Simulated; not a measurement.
**KMgF₃ on a mismatched substrate**

Computed with an electronic-structure code, DFT PBEsol, scalar-relativistic, plane waves, PAW. Settings: 420 eV cutoff, 6×6×6 k-mesh, Gaussian smearing of 0.02 eV, no spin polarisation.

The relaxed crystal:

```
CELL_PARAMETERS angstrom
3.99125 0.00000 0.00000
0.00000 3.99125 0.00000
0.00000 0.00000 3.99125
ATOMIC_POSITIONS crystal
K 0.50000 0.50000 0.50000
Mg 0.00000 0.00000 0.00000
F 0.00000 0.50000 0.00000
F 0.00000 0.00000 0.50000
F 0.50000 0.00000 0.00000
```

The a-b plane is strained alike in both directions, as on a substrate, while c and the atoms relax within the symmetry that the strain leaves. Stress is positive in compression; energies are free energies at the smearing used, per atom.

| strain (%) | c (Å) | σ in plane (GPa) | ΔE (meV/atom) |
| --- | --- | --- | --- |
| -4.5 | 4.1095 | 9.04 | 29.33 |
| -3.0 | 4.0664 | 5.52 | 12.35 |
| -1.5 | 4.0272 | 2.54 | 2.94 |
| +0.0 | 3.9912 | 0.01 | 0.00 |
| +1.5 | 3.9585 | -2.13 | 2.62 |
| +3.0 | 3.9290 | -3.94 | 10.00 |
| +4.5 | 3.9020 | -5.47 | 21.45 |

Problem. Get the biaxial modulus twice, from the stresses and from the energies of the innermost pair.

Solution. From stress: M = −Δσ/Δε = (2.54 − (-2.13)) / 0.030 = 156 GPa. Two in-plane directions each store σε/2, so the energy density is Mε²: M = (mean ΔE)/(V ε²) = 2.78 meV / (12.716 Å³ × 0.015²) × 0.16022 GPa Å³/meV = 156 GPa. The two agree.

Problem. How well does Mε², with M from the stresses, predict the outermost points?

Solution. 25.0 meV predicted against 29.3 computed at -4.5 %; 25.0 meV predicted against 21.5 computed at +4.5 %. Compression costs more than stretching, the usual sign of bonds that stiffen as they shorten.

Problem. How does c respond, and up to what thickness can a film with 1 % or 2 % misfit stay coherent on a thick substrate?

Solution. c answers with ε_c = −0.57 ε. In an isotropic solid that ratio is 2ν/(1 − ν), so ν = r/(2 + r) = 0.22. A film of thickness h stores Mε²h per area, 15.6 mJ/m² per nm at 1 %. The Matthews–Blakeslee balance for pure edge misfit dislocations, h = b/(8πf(1 + ν)) × (ln(h/b) + 1), with b taken as the in-plane vector a = 3.99 Å, solved by iteration, gives 4.4 nm at f = 1 % and 1.5 nm at 2 %. This is an isotropic estimate in which the moduli cancel; the real Burgers vector, glide system, anisotropy and slow kinetics can shift it by a factor of a few, mostly upward.

Symmetry holds off the tilts and polar distortions that many cubic perovskites undergo.

Timing: 14 of the runs behind this (inputs of 5 atoms) needed 2.2 to 27 s of wall time each (median 11 s), on one thread of Arm Neoverse V1. Among them: PBEsol single point, 2.2 s; PBEsol cell relaxation (6 runs), 11 to 27 s each. Launch command: `dft run input.yaml --threads 1 --pin off --max-ram 2560MiB --backend cpu --events-out ev --progress --plain --runs-dir out`. The times give a sense of scale, and aren't a controlled comparison. The hosts were shared, and the program was a development build.
